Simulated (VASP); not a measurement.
# Optical spectrum of independent particles by functional: compounds in the zincblende structure

VASP 6.6.1; each system has one starting cell and one k mesh. ENCUT: 320 to 460 eV.

LDA runs on LDA potentials, the others on PBE ones.

ε at zero frequency, electronic:

| Functional | BN | GaN | SiC | ZnS | BAs |
|---|---|---|---|---|---|
| LDA | 4.76 | 6.35 | 7.45 | 6.75 | 10.59 |
| PBE | 4.71 | 6.28 | 7.33 | 6.34 | 10.46 |
| PBEsol | 4.78 | 6.42 | 7.51 | 6.59 | 10.69 |
| DDH | 3.80 | 4.34 | 5.78 | 4.39 | 8.20 |
| HSE06 | 4.12 | 4.75 | 6.03 | 4.95 | 8.36 |
| r2SCAN | 4.43 | 5.55 | 6.62 | 5.62 | 9.60 |

LDA above PBE for every system; PBEsol above PBE for every system; DDH below PBE for every system; HSE06 below PBE for every system; r2SCAN below PBE for every system.

Refractive index at 1064 nm:

| Functional | BN | GaN | SiC | ZnS | BAs |
|---|---|---|---|---|---|
| LDA | 2.19 | 2.62 | 2.76 | 2.68 | 3.33 |
| PBE | 2.18 | 2.61 | 2.74 | 2.58 | 3.31 |
| PBEsol | 2.19 | 2.65 | 2.77 | 2.64 | 3.35 |
| DDH | 1.95 | 2.10 | 2.42 | 2.11 | 2.90 |
| HSE06 | 2.04 | 2.20 | 2.47 | 2.25 | 2.93 |
| r2SCAN | 2.11 | 2.41 | 2.60 | 2.41 | 3.16 |

LDA above PBE for every system; PBEsol above PBE for every system; DDH below PBE for every system; HSE06 below PBE for every system; r2SCAN below PBE for every system.

Limits: The pull between electron and hole is left out; the meshes are coarse for spectra: peaks stand apart that denser ones merge, and ε at zero frequency can come out too high, most of all with small gaps; the onset follows the functional's gap, which semilocal functionals make too small.

## Input for BN under r2SCAN

INCAR:
```
PREC = Accurate
ENCUT = 460
ISMEAR = 0
SIGMA = 0.02
EDIFF = 1E-7
LASPH = T
KPAR = 4
LWAVE = T
LCHARG = F
LOPTICS = T
ALGO = Normal
NBANDS = 20
NEDOS = 2000
CSHIFT = 0.1
METAGGA = R2SCAN
LMIXTAU = T
```

KPOINTS:
```
k-points
0
Gamma
  8 8 8
```

POSCAR:
```
BN
1.0
    0.0000000000      1.8130010000      1.8130010000
    1.8130010000      0.0000000000      1.8130010000
    1.8130010000      1.8130010000      0.0000000000
N B
1 1
Direct
    0.2500000000      0.2500000000      0.2500000000
    0.0000000000      0.0000000000      0.0000000000
```

Commands:
```
cat potpaw_PBE.64/N/POTCAR potpaw_PBE.64/B/POTCAR > POTCAR
mpirun -np 4 vasp_std > vasp.out
```

Timing: 30 timed runs behind this (inputs of 2 atoms) needed 1.6 s to 31 min of wall time each (median 13 s), on 4 MPI ranks of various AMD EPYC and Intel Xeon processors. The hosts were shared, so the times are rough.
